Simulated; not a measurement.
Level of theory: DFT PBE, scalar-relativistic, plane waves, PAW.

Settings: cutoff 420 eV, Γ-centred mesh 12×10×6 on the computed 4-atom cell, Gaussian smearing of 0.10 eV; no spin polarisation.

Structure with the computed forces (eV/Å) in the last three columns:

```xyz
4
Lattice="3.3324 -0.1387 -0.0277 -0.1387 3.4752 0.0299 -0.0528 0.0570 6.8562" Properties=species:S:1:pos:R:3:forces:R:3 pbc="T T T" pressure_GPa=4.24
Zr    0.0017    1.7953    4.4236   -1.2360   -0.3810   -0.0350
Zr    1.5424   -0.0701    2.4337    1.2360    0.3810    0.0350
Ag   -0.0102    1.7039    0.7711   -0.6880    0.0280    0.0730
Ag    1.5543    0.0214    6.0863    0.6880   -0.0280   -0.0730
```

Stress tensor (GPa, compression positive):

```
 5.68  5.02  0.13
 5.02  3.89 -1.21
 0.13 -1.21  3.15
```

Cost: the PBE single point behind this (4 atoms in its input) took 17 s on one thread (processor not recorded). The program was a development build.
